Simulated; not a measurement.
SnPt₃

Level of theory: DFT, PBE with spin–orbit coupling, two-component spinors; plane waves to 420 eV with PAW datasets, Γ-centred 8×8×8 mesh, 0.05 eV Gaussian smearing; PAW files: the program's generated set soft_2.

```cif
data_structure
_symmetry_space_group_name_H-M 'P 1'
_symmetry_Int_Tables_number 1
_cell_length_a 4.0598
_cell_length_b 4.0598
_cell_length_c 4.0598
_cell_angle_alpha 90.000
_cell_angle_beta 90.000
_cell_angle_gamma 90.000
_cell_volume 66.91
loop_
_atom_site_label
_atom_site_type_symbol
_atom_site_fract_x
_atom_site_fract_y
_atom_site_fract_z
_atom_site_occupancy
Sn1 Sn 0.00000 0.00000 0.00000 1
Pt1 Pt 0.00000 0.50000 0.50000 1
Pt2 Pt 0.50000 0.00000 0.50000 1
Pt3 Pt 0.50000 0.50000 0.00000 1
```

The chain of runs began from a cell as deposited in COD, expanded in volume.

Cell and atoms are those of this level's equilibrium.

Path: Γ–X–M–Γ–R–X | R–M, with Γ = (0.000, 0.000, 0.000), X = (0.000, 0.500, 0.000), M = (0.500, 0.500, 0.000), R = (0.500, 0.500, 0.500) in reciprocal vectors of the calculation's cell.

Problem. Is it a metal or an insulator, and if it has a gap, where are the band edges on this path?

Solution. A metal: bands cross the Fermi level.

Bands as a text map, energy in eV from the Fermi level (dashes), each leg drawn with the same width:
```
  2.86 | ****   *    *           *   * *    *   *          *     *    
  2.57 |*    * *                 *    *                *              
  2.29 |      *       *                      *        *         *     
  2.00 |      **                * *                   *               
  1.71 |        ****   *                             *   **    *      
  1.43 |     *      **  *      *              *    ******     *       
  1.14 |              *  *    *    *     ***   * **  *       *        
  0.86 |    *          ***********      * **    *   *      **      ***
  0.57 |   *                      ***  * *  *       *            **   
  0.29 |***                         *****    *     *           **     
  0.00 |---*********----------------*---****--**-**------**-****------
 -0.29 |***         **            ** ***    **  **      *  ***        
 -0.57 |  **          *          *  ** *      *   ******              
 -0.86 |  *********    *        * **    *      ***        *******     
 -1.14 |******     ********   *****************   **   ***   *   ***  
 -1.43 |*******         ** **************** **      ***       **    **
 -1.71 |  * ****     *********** ***    ** * **   ******     *********
 -2.00 |      **************** ***  *   *****  ***   *****************
 -2.29 |****    ****** ************* *** * * *** **********  ** ******
 -2.57 |   ***     **************   *     **** ****   **** ***    ****
 -2.86 |***  ******************    * ****   * *    * *  ***   **   ***
 -3.14 |  *** *                ** ***  * *   ** *  **      *   ****   
 -3.43 |   *************     **  ** *     *  * **** *   *******  *    
 -3.71 |     *  **************   * *    *  **  * **  ****** *** ******
 -4.00 |      *******         * * *      * ****   *** *****   ******  
 -4.29 |         ********      * *        **********************    * 
 -4.57 |       **     ***********          ****    *****       *******
 -4.86 |      *        ***********        ****      ****        *   **
        Γ         X         M         Γ         R         XR         M
```

It ran for 2.8 min on 4 threads of Arm Neoverse N1, on a shared host, peak memory 1.3 GiB. The relaxed cell is 5 % larger in volume than the cell of this structure in the Crystallography Open Database (16.00 Å³/atom, 1981).
